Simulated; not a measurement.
Ca: the change of energy less free atoms and pressure with volume per atom

Results calculated with an electronic-structure code, not measured. Periodic Kohn-Sham DFT of a crystal at fixed atoms; pressure and stress are positive in compression; the energy is the free energy less that of spherical unpolarised free atoms; site moments are those in the method's own spheres, positive along +z.

Cell of the first row (space group Im-3m, No. 229):
```
cell vectors (Å)
  -2.1947     2.1947     2.1947
   2.1947    -2.1947     2.1947
   2.1947     2.1947    -2.1947
atoms (fractions of the cell vectors)
Ca  0.00000  0.00000  0.00000
```

Settings of every row: method all-electron LAPW; functional PBE; relativity scalar; k mesh 10x10x10; filling fermi-dirac; smearing width 0.05 eV; basis error target 0.25 meV/atom; nucleus gaussian.

Atom start moment: 0 on all atoms.

Limits: the cell was measured well above room temperature.

```csv
row,volume per atom (Å³),energy less free atoms (eV/atom),pressure (GPa)
1,42.283,-1.9003,-0.047
2,44.059,?,?
3,44.958,-1.8915,-0.972
4,45.857,-1.8853,-1.236
5,47.655,-1.8688,-1.7
```

Question: what energy less free atoms and pressure should row 2 give?

Worked fit of energy less free atoms. Take u = (V_r/V)^(2/3) − 1 with V_r = 45.407 Å³ an atom, which is twice the finite (Eulerian) strain; such expansions in the strain, on which the Birch-Murnaghan equation of state is built, carry the rest volume and the bulk modulus. The shown rows have u = 0.04867, 0.00665, -0.00655, -0.0317. Least squares give energy less free atoms = −1.88858 − 0.4728 × u + 4.768 × u² eV/atom; a straight line predicts inner rows, each left out in turn, worse (root mean square 0.0048 against 3.6e-05 eV/atom). All shown rows lie on it to the printed digit. The withheld row has u = 0.02029, so the fit gives −1.88858 − 0.4728 × (0.02029) + 4.768 × (0.02029)² = -1.8962 eV/atom.

The calculation gave -1.8962 eV/atom. The fit meets it to the printed digit.

Worked fit of pressure. Take u = (V_r/V)^(2/3) − 1 with V_r = 45.407 Å³ an atom, which is twice the finite (Eulerian) strain; such expansions in the strain, on which the Birch-Murnaghan equation of state is built, carry the rest volume and the bulk modulus. The shown rows have u = 0.04867, 0.00665, -0.00655, -0.0317. Least squares give pressure = −1.1066 + 19.925 × u + 37.95 × u² GPa; a straight line predicts inner rows, each left out in turn, worse (root mean square 0.038 against 0.00098 GPa). The rows lie off it by 0.000, 0.000, -0.001, 0.000. The withheld row has u = 0.02029, so the fit gives −1.1066 + 19.925 × (0.02029) + 37.95 × (0.02029)² = -0.687 GPa.

The calculation gave -0.685 GPa. The fit lies 0.002 GPa (0.12 % of the column's range) below it; its largest miss of a shown row is 0.001 GPa.

Run times: 5 timed runs behind this took 2.6 to 3.6 s of wall time each (median 2.6 s), on one thread (processor not recorded). The program was a development build.
